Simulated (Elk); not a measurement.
# Momentum density of ZnCu (Pm-3m)

```
CELL_PARAMETERS angstrom
2.94500 0.00000 0.00000
0.00000 2.94500 0.00000
0.00000 0.00000 2.94500
ATOMIC_POSITIONS crystal
Zn 0.50000 0.50000 0.50000
Cu 0.00000 0.00000 0.00000
```

The conventional cell has a = 2.945 Å, b = 2.945 Å, c = 2.945 Å, α = 90.00°, β = 90.00°, γ = 90.00°. Zn (atom 1) is surrounded by 8 Cu at 2.55 Å. Around Cu (atom 2) lie 8 Zn at 2.55 Å.

Unless marked otherwise, the numbers come from LDA, all-electron APW+lo in Elk 11.2.3 with local patches, scalar-relativistic. k mesh 10×10×10, Fermi-Dirac smearing of 0.027 eV, RKmax 7.5. Cell and positions are as listed in the database, not relaxed.

The momentum density of the 35 electrons in bands (cores left out) is summed up to 8 bohr⁻¹ and integrated over planes: J(p) = ∬ ρ(p) d²p⊥, in electrons a cell per bohr⁻¹, impulse approximation, no correlation correction.

What are the directional profiles (Cartesian directions)?

| p (bohr⁻¹) | J[100] | J[110] | J[111] |
| --- | --- | --- | --- |
| 0.00 | 8.469 | 8.359 | 8.396 |
| 0.25 | 8.185 | 8.215 | 8.110 |
| 0.50 | 7.448 | 7.485 | 7.430 |
| 0.75 | 6.244 | 6.208 | 6.259 |
| 1.00 | 5.490 | 5.487 | 5.499 |
| 1.25 | 5.025 | 5.016 | 5.053 |
| 1.50 | 4.477 | 4.481 | 4.551 |
| 1.75 | 3.945 | 3.975 | 3.964 |
| 2.00 | 3.431 | 3.488 | 3.393 |
| 2.25 | 3.002 | 2.965 | 2.929 |
| 2.50 | 2.545 | 2.501 | 2.547 |
| 2.75 | 2.109 | 2.125 | 2.166 |
| 3.00 | 1.730 | 1.762 | 1.781 |
| 3.25 | 1.446 | 1.433 | 1.435 |
| 3.50 | 1.202 | 1.194 | 1.157 |
| 3.75 | 0.973 | 0.981 | 0.970 |
| 4.00 | 0.789 | 0.783 | 0.803 |

How many electrons have |p| along the first direction under 4 bohr⁻¹?

Twice the area under J[100] is 30.94 (the cutoff trims the planes, and the coarse grid in p adds an error of a per cent or so) of 35; the rest lies at higher momentum, in the tails that orthogonality to the cores and any tightly bound shells give, or beyond the cutoff.

Limits of these numbers: this read-out of Elk was held against a second program or published values on a few crystals only; momentum cutoff trims the tails of tight shells; anisotropy of a metal carries mesh noise.

The Elk run behind this (2 atoms in its input, one SCF iteration) needed 58 s of wall time on one thread of Intel Xeon 6975P-C (Granite Rapids). The command was `OMP_NUM_THREADS=1 elk`. The host was shared, so the time is rough.
